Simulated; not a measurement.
Crystal: Sn2Ir.

```xyz
3
Lattice="0.0000 3.1690 3.1690 3.1690 0.0000 3.1690 3.1690 3.1690 0.0000" Properties=species:S:1:pos:R:3 pbc="T T T"
Ir    0.0000    0.0000    0.0000
Sn    4.7535    4.7535    4.7535
Sn    1.5845    1.5845    1.5845
```

| Quantity | Value |
| --- | --- |
| Program | unnamed code |
| Task | relaxation of cell and atoms |
| Functional | BLYP |
| Dispersion | D3(BJ) |
| Potentials or basis | built-in PAW |
| Cutoff | 420 eV (not typed: the program's choice for these potentials) |
| k mesh | 7 × 7 × 7 |
| Occupations | fermi-dirac, width 0.05 eV |
| Spin | no spin polarisation |

At the start: volume 21.22 Å³/atom.

Q: Where does the relaxation end?

A: It ends after 4 steps and the volume is 21.81 Å³/atom (+2.8 %); space group Fm-3m (No. 225, to 0.05 Å).

Step by step:
```
step  energy change (eV)  largest force (eV/Å)  volume (Å³)
   1              0.0000                0.0000        63.65
   2             -0.0162                0.0000        65.55
   3             -0.0163                0.0000        65.43
   4             -0.0171                0.0000        65.43
```

Final structure:
```yaml
crystal:
  lattice:
    - [0.00000, 3.19834, 3.19834]
    - [3.19834, 0.00000, 3.19834]
    - [3.19834, 3.19834, 0.00000]
  atoms:
    - { symbol: Ir, position: [0.00000, 0.00000, 0.00000] }
    - { symbol: Sn, position: [0.75000, 0.75000, 0.75000] }
    - { symbol: Sn, position: [0.25000, 0.25000, 0.25000] }
```

Caveat: the plane-wave basis is chosen anew once the cell has moved, so the energies of steps on either side of that aren't comparable; pairwise dispersion overbinds metals, which lowers pressure and volume; the PAW data sets come from PBE, with cores solved anew for the run's functional, which leaves a small shift of forces and pressure.

A run of the BLYP+D3(BJ) cell relaxation behind this (3 atoms in its input) took 7.3 s of wall time on one thread of Intel Xeon at 2.3 GHz, with a peak memory of 0.4 GiB. Launch command: `dft run input.yaml --threads 1 --pin off --max-ram 3584MiB --backend cpu --events-out ev --progress --plain --runs-dir out`. The host was shared, and the program was a development build.
